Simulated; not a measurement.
# HfRu under changes of volume

One of the cells (16.896 Å³/atom); the others are scaled copies at fixed shape and fractional positions:

```
Hf Ru
1.0
     3.23300    0.00000    0.00000
     0.00000    3.23300    0.00000
     0.00000    0.00000    3.23300
Hf Ru
1 1
Direct
  0.00000 0.00000 0.00000
  0.50000 0.50000 0.50000
```

```yaml
Program: an electronic-structure code
Functional: PBE
Potentials_or_basis: built-in PAW
Cutoff: "420 eV (not typed: the program's choice for these potentials)"
k_mesh: 8 × 8 × 8
Occupations: fermi-dirac, width 0.05 eV
Spin: no spin polarisation
```

```tsv
volume (Å³/atom)	energy over the lowest point (meV/atom)	pressure (GPa)
15.882	?	?
16.220	32.71	12.0
16.558	12.29	7.2
16.896	1.70	2.8
17.234	0.00	-1.2
17.572	6.32	-4.7
17.910	19.80	-8.0
```

Problem. What does the run at 15.882 Å³/atom give?

Solution. Energy over the lowest point 63.84 meV/atom; pressure 17.3 GPa.

Worked out: A Birch-Murnaghan fit of order 3 (a polynomial in V^(-2/3)) to the other rows has its minimum at 17.13 Å³/atom with B0 = V·E''(V) = 198 GPa and B' = 4.3. It gives 64.11 meV/atom at 15.882 Å³/atom, against the run's 63.84, and -dE/dV = 17.7 GPa, against 17.3.

Energies are extrapolated to zero smearing.

Time and hardware: 7 timed runs behind this (PBE single point; inputs of 2 atoms) needed 1 to 1.4 s of wall time each (median 1.1 s), on 2 threads of Arm Neoverse V1. Launch command: `dft run input.yaml --threads 2 --pin off --max-ram 5120MiB --backend cpu --events-out ev --progress --plain --runs-dir out`. The hosts were shared, and the program was a development build.
